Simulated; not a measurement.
**From a trial cell to the properties of Ca₂Cu₆P₅**

Computed with an electronic-structure code (plane waves, PAW, 420 eV cutoff): PBE, scalar-relativistic, no spin polarisation, Γ-centred 8×8×8 mesh, 0.05 eV Gaussian smearing; PAW files: the program's generated set soft_2.

The chain of runs began from a structure of the Materials Project database, expanded in volume; all values here are this work's own. Such entries can be computed or ordered models and not known phases.

The start:

```cif
data_structure
_symmetry_space_group_name_H-M 'P 1'
_symmetry_Int_Tables_number 1
_cell_length_a 12.5269
_cell_length_b 12.5269
_cell_length_c 12.5269
_cell_angle_alpha 161.664
_cell_angle_beta 161.664
_cell_angle_gamma 26.044
_cell_volume 194.48
loop_
_atom_site_label
_atom_site_type_symbol
_atom_site_fract_x
_atom_site_fract_y
_atom_site_fract_z
_atom_site_occupancy
Ca1 Ca 0.64898 0.64898 0.00000 1
Ca2 Ca 0.35102 0.35102 0.00000 1
Cu1 Cu 0.75000 0.25000 0.50000 1
Cu2 Cu 0.94664 0.44664 0.50000 1
Cu3 Cu 0.44664 0.94664 0.50000 1
Cu4 Cu 0.05336 0.55336 0.50000 1
Cu5 Cu 0.55336 0.05336 0.50000 1
Cu6 Cu 0.25000 0.75000 0.50000 1
P1 P 0.80238 0.80238 0.00000 1
P2 P 0.50000 0.50000 0.00000 1
P3 P 0.19762 0.19762 0.00000 1
P4 P 0.89446 0.89446 0.00000 1
P5 P 0.10554 0.10554 0.00000 1
```

The runs in order:

| run | level | k-mesh | kind | V (Å³/atom) | P (GPa) | E − E(final) (meV/atom) | gap on the mesh (eV) |
| --- | --- | --- | --- | --- | --- | --- | --- |
| 1 | PBE | 8×8×8 | cell and atoms relaxed | 15.30 | 0.0 | 0.0 | metal |

The final structure (symmetry read at 0.01 Å). It takes space group I4/mmm (No. 139, tetragonal). The conventional cell has a = 4.017 Å, b = 4.017 Å, c = 24.648 Å, α = 90.00°, β = 90.00°, γ = 90.00°. Ca (site symmetry 4mm) is surrounded by 8 P at 3.04 to 3.08 Å and 8 Cu at 3.09 to 3.20 Å. Around Cu (site symmetry -4m2) lie 4 P at 2.39 Å. Cu (site symmetry 2mm) has 4 P at 2.38 to 2.41 Å and 1 Cu at 2.65 Å as nearest neighbours. Around P (site symmetry 4mm) lie 1 P at 2.27 Å and 4 Cu at 2.39 Å. P (site symmetry 4/mmm) has 8 Cu at 2.41 Å as nearest neighbours. P (site symmetry 4mm) is surrounded by 1 P at 2.27 Å and 4 Cu at 2.38 Å. (Neighbours are counted to 15 % beyond the shortest distance.)

- At the final geometry the gap, band path included, is zero (metallic).
- The equation of state gives B0 = 98 GPa and B0′ = 5.2.
- Against the elements' standard states, run alike and uncorrected, the formation energy is -0.48 eV/atom.
- The runs in the table took roughly 4 core-minutes.

**Reading the result.**

With 159 valence electrons in the calculation's cell and no magnetic order, the bands, two electrons each, can't all be full or empty: band theory demands a metal. (Only strong correlation, outside this picture, could make a Mott insulator of it.)

Spin polarisation wasn't tried.

Hardware for the timed runs behind this: 8 threads of Intel Xeon 6975P-C (Granite Rapids). The hosts were shared, and the program was a development build.
